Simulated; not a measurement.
A first try at an equation of state with a fit of GaSb, space group I-4m2, using the program through its Python package.

`gasb_eos.py`:
```python
"""Bulk modulus of GaSb from an E(V) curve."""

import argparse
import logging
import sys

import dft
import numpy as np

logging.basicConfig(stream=sys.stdout, format="[%(levelname)s] %(message)s")
logger = logging.getLogger("gasb")
logger.setLevel(logging.INFO)

parser = argparse.ArgumentParser(description="Bulk modulus of GaSb from an E(V) curve.")
parser.add_argument("--filling", required=True, help="how the bands are filled")
parser.add_argument("--xc", default="lda", help="exchange-correlation functional")
parser.add_argument("--kmesh", type=int, nargs=3, default=[8, 8, 8], help="k-point sampling")
args = parser.parse_args()

VECTORS = np.array([
    [-2.753434, 2.753434, 1.590707],
    [2.753434, -2.753434, 1.590707],
    [2.753434, 2.753434, -1.590707],
])
SITES = [
    ("Ga", (0.25, 0.75, 0.5)),
    ("Sb", (0.0, 0.0, 0.0)),
]


def crystal_on(cell):
    crystal = dft.Crystal(lattice=dft.Lattice.of(cell))
    for symbol, position in SITES:
        crystal = crystal.atom(symbol, position)
    return crystal

# scale the volume, keep shape and fractions
volumes, energies = [], []
for scale in np.linspace(0.88, 1.12, 7):
    cell = VECTORS * scale ** (1 / 3)
    model = (
        crystal_on(cell).calculation()
        .occupations(args.filling)
        .basis(41 * dft.Ry)
        .functional(args.xc)
        .kpoints(*args.kmesh)
    )
    report = model.run().report
    volumes.append(abs(np.linalg.det(cell)) / len(SITES))
    energies.append(report["free_energy_ev"] / len(SITES))
    logger.info(f"V = {volumes[-1]:8.4f} A^3/atom  F = {energies[-1]:.5f} eV/atom")

# third-order Birch-Murnaghan: a cubic in V^(-2/3)
x = np.array(volumes) ** (-2 / 3)
poly = np.polynomial.Polynomial.fit(x, energies, 3).convert()
roots = poly.deriv().roots()
x0 = min((r.real for r in roots if abs(r.imag) < 1e-9 and poly.deriv(2)(r.real) > 0), key=lambda r: abs(r - x.mean()))
v0 = x0 ** -1.5
b0 = 4 / 9 * poly.deriv(2)(x0) * v0 ** (-7 / 3) * 160.21766
b1 = 4 + 2 / 3 * x0 * poly.deriv(3)(x0) / poly.deriv(2)(x0)
logger.info(f"V0 = {v0:.4f} A^3/atom, B0 = {b0:.1f} GPa, dB/dP = {b1:.2f}")
```

Running `python gasb_eos.py --filling Fixed` prints:
```text
RunWarning: iter 1: σ=0 fill of 14 bands saw a band overlap (occupied 13.4805 eV > unoccupied 9.2194 eV) — on an unconverged iterate often a transient of an unconverged empty band; one that stands at [...]
RunWarning: a fill by count may have filled part of one level: at k-index 45 the highest filled band, 9.597540 eV, and the lowest empty band, 9.597540 eV, stand 1.052e-12 eV apart, within the solve's [...]
RunWarning: the bands overlap at the fill by count (14 filled at each k-point of a channel): the highest filled level, 13.512022 eV at k-index 41, stands 4.2813 eV over the lowest empty one, 9.230730 [...]
[INFO] V =  21.2252 A^3/atom  F = -5020.95825 eV/atom
[INFO] V =  22.1900 A^3/atom  F = -5020.99566 eV/atom
[INFO] V =  23.1548 A^3/atom  F = -5021.01336 eV/atom
[INFO] V =  24.1196 A^3/atom  F = -5021.01544 eV/atom
[INFO] V =  25.0844 A^3/atom  F = -5021.00516 eV/atom
[INFO] V =  26.0491 A^3/atom  F = -5020.98511 eV/atom
[INFO] V =  27.0139 A^3/atom  F = -5020.95754 eV/atom
[INFO] V0 = 23.7737 A^3/atom, B0 = 54.6 GPa, dB/dP = 4.82
```
(Warnings from the package without file and line, shortened, repeats left out.)

No error stopped it. What is wrong with the input all the same?

The fault: fixed occupations, though the bands overlap at this level of theory. The change:

```diff
--- before
+++ after
@@ -15,2 +15,3 @@
 parser.add_argument("--filling", required=True, help="how the bands are filled")
+parser.add_argument("--smearing-width", type=float, default=0.05, help="smearing width (eV)")
 parser.add_argument("--xc", default="lda", help="exchange-correlation functional")
@@ -42,3 +43,3 @@
         crystal_on(cell).calculation()
-        .occupations(args.filling)
+        .occupations(args.filling, width=args.smearing_width)
         .basis(41 * dft.Ry)
```

With that change:

Running `python gasb_eos.py --filling fermi_dirac` prints:
```text
[INFO] V =  21.2252 A^3/atom  F = -5021.37294 eV/atom
[INFO] V =  22.1900 A^3/atom  F = -5021.38386 eV/atom
[INFO] V =  23.1548 A^3/atom  F = -5021.37778 eV/atom
[INFO] V =  24.1196 A^3/atom  F = -5021.35798 eV/atom
[INFO] V =  25.0844 A^3/atom  F = -5021.32735 eV/atom
[INFO] V =  26.0491 A^3/atom  F = -5021.28831 eV/atom
[INFO] V =  27.0139 A^3/atom  F = -5021.24284 eV/atom
[INFO] V0 = 22.2882 A^3/atom, B0 = 64.3 GPa, dB/dP = 4.52
```

Absolute energies stand on the zero of these potentials, so only differences at equal settings mean something. Shape and fractional positions are held along the curve, so the bulk modulus is an upper value where they are free to relax. The structure comes from a database of computed cells and needn't be a stable or known phase. Wall time of the script: 34 s on 1 thread of Arm Neoverse V2, on a shared host, peak memory 0.47 GiB.
